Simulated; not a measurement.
Single points with PBE, PAW, spin-restricted, at the geometries given.

**Question.** Rank them by the largest positive Bader charge, smallest first.
A.
Be5Au (420 eV, 10×10×10 mesh on the cell that ran, as a rule the primitive one, fermi-dirac 0.1 eV)
```
Be Au
1.0
     0.00000    3.03673    3.03673
     3.03673    0.00000    3.03673
     3.03673    3.03673    0.00000
Be Au
5 1
Direct
  0.62500 0.62500 0.62500
  0.12500 0.62500 0.62500
  0.62500 0.62500 0.12500
  0.62500 0.12500 0.62500
  0.25000 0.25000 0.25000
  0.00000 0.00000 0.00000
```
B.
NbBr4 (420 eV, 5×5×5 mesh on the cell that ran, as a rule the primitive one, methfessel-paxton 0.0141 eV)
```
Nb Br
1.0
     0.00000    7.11649    0.00000
     4.08758   -3.55824    4.63507
     4.44564    3.55824   -4.63507
Nb Br
2 8
Direct
  0.21680 0.00000 0.00000
  0.78320 0.00000 0.00000
  0.21750 0.25740 0.82240
  0.78250 0.74260 0.17760
  0.29182 0.74746 0.69362
  0.23798 0.25254 0.30638
  0.70818 0.25254 0.30638
  0.76202 0.74746 0.69362
  0.69510 0.22120 0.83100
  0.30490 0.77880 0.16900
```
C.
YSnAu (420 eV, 8×8×5 mesh on the cell that ran, as a rule the primitive one, fermi-dirac 0.1028 eV)
Space group P6_3mc (No. 186). a = 4.708 Å, b = 4.708 Å, c = 7.488 Å, α = 90.00°, β = 90.00°, γ = 120.00°
```csv
atom,site,symmetry,x,y,z
Sn,2b,3m.,0.6667,0.3333,0.9725
Y,2a,3m.,0.0000,0.0000,0.7498
Au,2b,3m.,0.6667,0.3333,0.5700
```

**Answer.** A (+1.30 e), C (+1.60 e), B (+1.74 e).

Origins: NbBr4, a database entry at a rescaled volume; YSnAu, a database entry at a rescaled volume; Be5Au, a database entry at a rescaled volume.

Time and hardware: 3 timed runs behind this (inputs of 6 to 10 atoms) took 80 s to 3.9 min of wall time each, on one thread (processor not recorded). The program was a development build.
